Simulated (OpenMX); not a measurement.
# CoO (R3m) in OpenMX: reference runs

Aim: a first look at CoO with PBE, on the cell as given and on a disturbed one.

All numbers are computed with OpenMX 3.8.5; they aren't measurements. Logs are shortened: lines on timing, memory, paths and dates and some standing lists are left out, and cuts for length are marked.

## Step 1: Starting point

Symmetry: R3m, No. 160, trigonal system. The conventional cell has a = 3.204 Å, b = 3.204 Å, c = 7.699 Å, α = 90.00°, β = 90.00°, γ = 120.00°. Around Co (site symmetry 3m) lie 4 O at 1.91 to 1.96 Å. O (site symmetry 3m) is surrounded by 4 Co at 1.91 to 1.96 Å.

Measurements of this composition are mostly on another form, of space group No. 225.

## Step 2: Single point, PBE, collinear spin, ferromagnetic start

Contents of CoO.dat:

```
System.CurrrentDirectory             ./
System.Name                          CoO
DATA.PATH                            ./DFT_DATA13
level.of.stdout                      1
level.of.fileout                     0
Species.Number                       2
<Definition.of.Atomic.Species
  Co  Co6.0H-s3p2d2          Co_PBE13H
  O   O6.0-s2p2d1            O_PBE13
Definition.of.Atomic.Species>

Atoms.Number                         2
Atoms.SpeciesAndCoordinates.Unit     FRAC
<Atoms.SpeciesAndCoordinates
    1  Co    0.9989783200    0.9989783200    0.9989783200   9.500  7.500
    2  O     0.7510210300    0.7510210300    0.7510210300   3.000  3.000
Atoms.SpeciesAndCoordinates>

Atoms.UnitVectors.Unit               Ang
<Atoms.UnitVectors
     1.6022198417    0.9250420569    2.5664708903
    -1.6022198417    0.9250420569    2.5664708903
     0.0000000000   -1.8500841138    2.5664708903
Atoms.UnitVectors>

scf.XcType                           GGA-PBE
scf.SpinPolarization                 on
scf.ElectronicTemperature            580.226
scf.energycutoff                     500.0
scf.maxIter                          160
scf.EigenvalueSolver                 band
scf.Kgrid                            11 11 11
scf.Mixing.Type                      rmm-diisk
scf.Init.Mixing.Weight               0.01
scf.Min.Mixing.Weight                0.001
scf.Max.Mixing.Weight                0.2
scf.Mixing.History                   40
scf.Mixing.StartPulay                15
scf.criterion                        1.0e-8
scf.stress.tensor                    on
MD.Type                              nomd
```

Potentials or basis: OpenMX 2013 PBE set, Co6.0H-s3p2d2, O6.0-s2p2d1, grid cutoff 500 Ry.

Launch:

```sh
$ openmx CoO.dat -nt 1 > CoO.std
```

CoO.out:

```text
Required cutoff energy (Ryd) for 3D-grids = 500.0000
      Used cutoff energy (Ryd) for 3D-grids = 496.7266, 496.7266, 496.7266
  Num. of grids of a-, b-, and c-axes = 35, 35, 35

  Num.Grid1.    35
  Num.Grid2.    35
  Num.Grid3.    35

  Cell_Volume =    154.016654103464 (Bohr^3)
  GridVol     =      0.003592225169 (Bohr^3)
  Cell vectors (bohr) of the grid cell (gtv)
    gtv_a =  0.086507327836,  0.049945029013,  0.138569335438
    gtv_b = -0.086507327836,  0.049945029013,  0.138569335438
    gtv_c =  0.000000000000, -0.099890058026,  0.138569335438
    |gtv_a| =  0.170820035172
    |gtv_b| =  0.170820035172
    |gtv_c| =  0.170820035172

***********************************************************

***********************************************************
                  SCF history at MD= 1
***********************************************************

   SCF=   1  NormRD=  1.000000000000  Uele= -25.735280859540
   SCF=   2  NormRD=  6.964025641913  Uele= -25.783383674863
   SCF=   3  NormRD=  6.938792759371  Uele= -25.787676151361
   SCF=   4  NormRD=  3.757666735049  Uele= -26.405135302812
   SCF=   5  NormRD=  2.506495324835  Uele= -26.677213108974
   SCF=   6  NormRD=  2.150095894569  Uele= -26.639177584612
   SCF=   7  NormRD=  1.837616602160  Uele= -26.603232449295
   SCF=   8  NormRD=  1.577324337958  Uele= -26.583401614557
   SCF=   9  NormRD=  1.357751155520  Uele= -26.571474482446
   SCF=  10  NormRD=  1.171424933902  Uele= -26.563938334067
[... 10 lines left out ...]
   SCF=  21  NormRD=  0.002930300409  Uele= -26.540737804968
   SCF=  22  NormRD=  0.001608502935  Uele= -26.541089538635
   SCF=  23  NormRD=  0.000595953315  Uele= -26.540988426524
   SCF=  24  NormRD=  0.000112083336  Uele= -26.540919516447
   SCF=  25  NormRD=  0.000067222603  Uele= -26.540923464488
   SCF=  26  NormRD=  0.000034079517  Uele= -26.540924693877
   SCF=  27  NormRD=  0.000005745481  Uele= -26.540924525897
   SCF=  28  NormRD=  0.000002041119  Uele= -26.540924445425
   SCF=  29  NormRD=  0.000000434834  Uele= -26.540924518593
   SCF=  30  NormRD=  0.000000130507  Uele= -26.540924522308

***********************************************************
        Total energy (Hartree) at MD = 1
***********************************************************

  Uele.        -26.540924522308

  Ukin.         90.215134775289
  UH0.       -1598.937278520884
  UH1.           0.041267883333
  Una.         -70.570879012387
  Unl.         -20.653169483201
  Uxc0.        -11.841541854586
  Uxc1.         -9.357311410168
  Ucore.      1458.297412973227
  Uhub.          0.000000000000
  Ucs.           0.000000000000
  Uzs.           0.000000000000
  Uzo.           0.000000000000
  Uef.           0.000000000000
  UvdW           0.000000000000
  Utot.       -162.806364649378

  Note:
[... 19 lines left out ...]
  (see also PRB 72, 045121(2005) for the energy contributions)

  Chemical potential (Hartree)      -0.158358942639

***********************************************************
           Eigenvalues (Hartree) of SCF KS-eq.
***********************************************************

   Chemical Potential (Hatree) =  -0.15835894263889
   Number of States            =  23.00000000000000
   Eigenvalues
              Up-spin           Down-spin

   kloop=0
   k1=  -0.45454 k2=  -0.45455 k3=  -0.45454

    1   -3.70936106373455  -3.60130456471442
    2   -2.36374409803635  -2.25783835320645
    3   -2.36061686301291  -2.25518400968602
    4   -2.36061679624713  -2.25518398309173
    5   -0.86965797922564  -0.84743309202312
    6   -0.41255121989475  -0.39298996701753
[... 11 lines left out ...]
   18    0.80058343776227   0.82961674399361
   19    0.80058530818367   0.82961866233049
   [... 13 higher levels ...]

   kloop=1
   k1=  -0.45454 k2=  -0.45455 k3=  -0.36363

    1   -3.70936090809497  -3.60130531970402
    2   -2.36369321182917  -2.25777801299476
    3   -2.36064457061591  -2.25521557505214
    4   -2.36063354878904  -2.25520594899293
    5   -0.86994349803702  -0.84776369132553
    6   -0.41055686200517  -0.38981649581095
[... 11 lines left out ...]
   18    0.69590664370223   0.72212122782696
   19    0.89281490349514   0.92262107923312
   [... 13 higher levels ...]

   [... 663 further k-points ...]

   kloop=665
   k1=   0.00000 k2=  -0.00000 k3=   0.00000

    1   -3.70935463485280  -3.60130967812015
    2   -2.36288959139812  -2.25679182999595
    3   -2.36048176582324  -2.25502107661911
    4   -2.36048169911117  -2.25502104992406
    5   -0.89328196127483  -0.87227553654878
    6   -0.38774301516718  -0.34252610861057
[... 11 lines left out ...]
   18    0.97876894869897   1.00714883260714
   19    1.02616216624649   1.08045034033772
   [... 13 higher levels ...]

***********************************************************
                   Mulliken populations
***********************************************************

  Total spin moment (muB)   2.768909826

                    Up spin      Down spin     Sum           Diff
      1   Co      9.484173693  7.091384808  16.575558501   2.392788885
      2    O      3.400281219  3.024160279   6.424441499   0.376120940

 Sum of MulP: up   =    12.88445 down          =    10.11555
              total=    23.00000 ideal(neutral)=    23.00000

  Decomposed Mulliken populations

    1   Co          Up spin      Down spin     Sum           Diff
            multiple
  s           0    1.000581273  1.000163719   2.000744992   0.000417554
   sum over m      1.000581273  1.000163719   2.000744992   0.000417554
  s           1    0.193307256  0.187199341   0.380506597   0.006107915
   sum over m      0.193307256  0.187199341   0.380506597   0.006107915
  s           2    0.005038659  0.004121345   0.009160004   0.000917314
   sum over m      0.005038659  0.004121345   0.009160004   0.000917314
   sum over m+mul  1.198927189  1.191484405   2.390411594   0.007442784
  px          0    0.998986066  0.999926982   1.998913048  -0.000940916
  py          0    0.998986060  0.999926975   1.998913036  -0.000940915
  pz          0    0.998831318  0.999795756   1.998627074  -0.000964439
   sum over m      2.996803444  2.999649714   5.996453158  -0.002846269
  px          1    0.110578336  0.093229858   0.203808195   0.017348478
  py          1    0.110578399  0.093229902   0.203808301   0.017348497
  pz          1    0.113869676  0.094811696   0.208681372   0.019057981
   sum over m      0.335026412  0.281271456   0.616297867   0.053754956
   sum over m+mul  3.331829856  3.280921169   6.612751025   0.050908687
  d3z^2-r^2   0    0.950138125  0.340900496   1.291038621   0.609237628
  dx^2-y^2    0    0.970902366  0.491695001   1.462597367   0.479207366
  dxy         0    0.970902401  0.491695265   1.462597666   0.479207136
  dxz         0    0.979162714  0.620249932   1.599412646   0.358912782
  dyz         0    0.979162693  0.620249915   1.599412607   0.358912778
   sum over m      4.850268299  2.564790609   7.415058908   2.285477690
  d3z^2-r^2   1    0.023163059  0.011606835   0.034769894   0.011556224
  dx^2-y^2    1    0.020907848  0.010976407   0.031884255   0.009931441
  dxy         1    0.020907845  0.010976416   0.031884261   0.009931430
  dxz         1    0.019084796  0.010314485   0.029399280   0.008770311
  dyz         1    0.019084802  0.010314483   0.029399285   0.008770319
   sum over m      0.103148350  0.054188625   0.157336975   0.048959725
   sum over m+mul  4.953416648  2.618979234   7.572395882   2.334437415

    2    O          Up spin      Down spin     Sum           Diff
            multiple
  s           0    0.899880599  0.868993817   1.768874416   0.030886782
   sum over m      0.899880599  0.868993817   1.768874416   0.030886782
  s           1   -0.007142558 -0.002147790  -0.009290348  -0.004994768
   sum over m     -0.007142558 -0.002147790  -0.009290348  -0.004994768
   sum over m+mul  0.892738041  0.866846027   1.759584068   0.025892014
  px          0    0.837248001  0.715749743   1.552997744   0.121498258
  py          0    0.837247936  0.715749838   1.552997774   0.121498098
  pz          0    0.831795535  0.714819857   1.546615392   0.116975678
   sum over m      2.506291472  2.146319438   4.652610910   0.359972034
  px          1   -0.002605996 -0.000471065  -0.003077060  -0.002134931
  py          1   -0.002606003 -0.000471064  -0.003077067  -0.002134939
  pz          1   -0.003205311 -0.000039638  -0.003244948  -0.003165673
   sum over m     -0.008417309 -0.000981766  -0.009399075  -0.007435543
   sum over m+mul  2.497874163  2.145337672   4.643211835   0.352536491
  d3z^2-r^2   0    0.002328074  0.002760800   0.005088874  -0.000432726
  dx^2-y^2    0    0.001837092  0.002294287   0.004131379  -0.000457195
  dxy         0    0.001837092  0.002294288   0.004131379  -0.000457196
  dxz         0    0.001833379  0.002313604   0.004146983  -0.000480225
  dyz         0    0.001833379  0.002313602   0.004146981  -0.000480223
   sum over m      0.009669016  0.011976580   0.021645596  -0.002307565
   sum over m+mul  0.009669016  0.011976580   0.021645596  -0.002307565

***********************************************************
       xyz-coordinates (Ang) and forces (Hartree/Bohr)
***********************************************************

<coordinates.forces
  2
    1    Co     0.00000   0.00000   7.69155   0.000000036315 -0.000071334441  0.005053005636
    2     O    -0.00000   0.00000   5.78242  -0.000000036161  0.000071334903 -0.005499449415
coordinates.forces>

***********************************************************
       Fractional coordinates of the final structure
***********************************************************

     1     Co     0.99897832000000   0.99897832000000   0.99897832000000
     2      O     0.75102103000000   0.75102103000000   0.75102103000000
```

Run time: 3.6 min. Hardware: 1 thread of Arm Neoverse V1, shared host; peak memory 0.58 GiB.

Results:

```yaml
Free_energy: -4430.2035 eV
Pressure: 1.0 GPa
Largest_force: 0.283 eV/Å
Band_gap_on_the_k_mesh: none (metal or under the smearing width)
Net_moment: 2.77 μB per cell
Site_moments: Co +2.39; O +0.38 μB
Mulliken_charges: Co +0.42; O -0.42 e
```

Forces in eV/Å, atoms in the order of the input:
```
Co   0.000 -0.004  0.260
O    0.000  0.004 -0.283
```

Levels at points of the mesh, in eV from the Fermi level:
Spin up:
```tsv
k point	band 10	band 11	band 12	band 13	band 14	band 15	band 16	band 17
(0.00, 0.00, 0.00)	-2.30	0.26	0.26	0.36	0.59	14.66	14.66	15.38
```
Spin down:
| k point | band 8 | band 9 | band 10 | band 11 | band 12 | band 13 |
| --- | --- | --- | --- | --- | --- | --- |
| (0.00, 0.00, 0.00) | -4.90 | -0.50 | -0.50 | 1.11 | 2.65 | 2.65 |

Caveat: Mulliken charges move with the basis; the basis of atomic orbitals isn't converged, which shifts pressures, moduli and gaps; a cell with one magnetic atom can't hold antiferromagnetic order, which such compounds often take; semilocal functionals often make such compounds metallic where correlation or magnetic order opens a gap, which also shifts bond lengths.

## Step 3: Single point, PBE, collinear spin, ferromagnetic start (atoms moved at random, drawn with an rms of 0.05 Å)

Edit CoO.dat of step 2 so:

```diff
@@ -14,4 +14,4 @@
 <Atoms.SpeciesAndCoordinates
-    1  Co    0.9989783200    0.9989783200    0.9989783200   9.500  7.500
-    2  O     0.7510210300    0.7510210300    0.7510210300   3.000  3.000
+    1  Co    1.0127190000    1.0022420000    0.9822360000   9.500  7.500
+    2  O     0.7468560000    0.7664350000    0.7403880000   3.000  3.000
 Atoms.SpeciesAndCoordinates>
```

Potentials or basis: OpenMX 2013 PBE set, Co6.0H-s3p2d2, O6.0-s2p2d1, grid cutoff 500 Ry.

Launch:

```sh
$ openmx CoO.dat -nt 1 > CoO.std
```

CoO.out:

```text
Required cutoff energy (Ryd) for 3D-grids = 500.0000
      Used cutoff energy (Ryd) for 3D-grids = 496.7266, 496.7266, 496.7266
  Num. of grids of a-, b-, and c-axes = 35, 35, 35

  Num.Grid1.    35
  Num.Grid2.    35
  Num.Grid3.    35

  Cell_Volume =    154.016654103464 (Bohr^3)
  GridVol     =      0.003592225169 (Bohr^3)
  Cell vectors (bohr) of the grid cell (gtv)
    gtv_a =  0.086507327836,  0.049945029013,  0.138569335438
    gtv_b = -0.086507327836,  0.049945029013,  0.138569335438
    gtv_c =  0.000000000000, -0.099890058026,  0.138569335438
    |gtv_a| =  0.170820035172
    |gtv_b| =  0.170820035172
    |gtv_c| =  0.170820035172

[... 219 lines left out ...]
   sum over m     -0.007127166 -0.002130629  -0.009257796  -0.004996537
   sum over m+mul  0.892645754  0.866742854   1.759388608   0.025902900
  px          0    0.836126067  0.715776994   1.551903061   0.120349073
  py          0    0.839112417  0.715055551   1.554167968   0.124056867
  pz          0    0.831397749  0.714955588   1.546353337   0.116442161
   sum over m      2.506636233  2.145788133   4.652424366   0.360848101
  px          1   -0.002764256 -0.000327950  -0.003092205  -0.002436306
  py          1   -0.002443151 -0.000604002  -0.003047153  -0.001839150
  pz          1   -0.003242720 -0.000015451  -0.003258170  -0.003227269
   sum over m     -0.008450127 -0.000947402  -0.009397529  -0.007502725
   sum over m+mul  2.498186107  2.144840731   4.643026837   0.353345376
  d3z^2-r^2   0    0.002334157  0.002765432   0.005099589  -0.000431275
  dx^2-y^2    0    0.001839428  0.002287117   0.004126546  -0.000447689
  dxy         0    0.001848304  0.002307463   0.004155767  -0.000459159
  dxz         0    0.001886052  0.002354555   0.004240607  -0.000468503
  dyz         0    0.001791151  0.002284767   0.004075919  -0.000493616
   sum over m      0.009699092  0.011999335   0.021698427  -0.002300242
   sum over m+mul  0.009699092  0.011999335   0.021698427  -0.002300242

***********************************************************
       xyz-coordinates (Ang) and forces (Hartree/Bohr)
***********************************************************

<coordinates.forces
  2
    1    Co     0.01679  -1.80338   2.55928  -0.005142541505 -0.001948426173  0.005278288807
    2     O    -0.03137   0.03008   5.78400   0.005242670693  0.002263903091 -0.005273474419
coordinates.forces>

***********************************************************
       Fractional coordinates of the final structure
***********************************************************

     1     Co     0.01271900000000   0.00224200000000   0.98223600000000
     2      O     0.74685600000000   0.76643500000000   0.74038800000000
```

CoO.std:

```text
*******************************************************
 Welcome to OpenMX   Ver. 3.8.5
 Copyright (C), 2002-2014, T. Ozaki
 OpenMX comes with ABSOLUTELY NO WARRANTY.
 This is free software, and you are welcome to
 redistribute it under the constitution of the GNU-GPL.
*******************************************************
[... 218 lines left out ...]
  Uzs   =       0.000000000000
  Uzo   =       0.000000000000
  Uef   =       0.000000000000
  UvdW  =       0.000000000000
  Utot  =    -162.806151919192

*******************************************************
             MD or geometry opt. at MD = 1
*******************************************************

outputting data on grids to files...

The calculation was normally finished.
```

It took 3.7 min on 1 thread of Arm Neoverse V1, shared host; peak memory 0.61 GiB.

What came out:

| Quantity | Value |
| --- | --- |
| Free energy | -4430.1976 eV |
| Pressure | 1.2 GPa |
| Largest force | 0.400 eV/Å |
| Band gap on the k mesh | none (metal or under the smearing width) |
| Net moment | 2.77 μB per cell |
| Site moments | Co +2.39; O +0.38 μB |
| Mulliken charges | Co +0.42; O -0.42 e |

Forces in eV/Å, atoms in the order of the input:
```
Co  -0.264 -0.100  0.271
O    0.270  0.116 -0.271
```

Caveat: Mulliken charges move with the basis; the basis of atomic orbitals isn't converged, which shifts pressures, moduli and gaps; a cell with one magnetic atom can't hold antiferromagnetic order, which such compounds often take; semilocal functionals often make such compounds metallic where correlation or magnetic order opens a gap, which also shifts bond lengths.
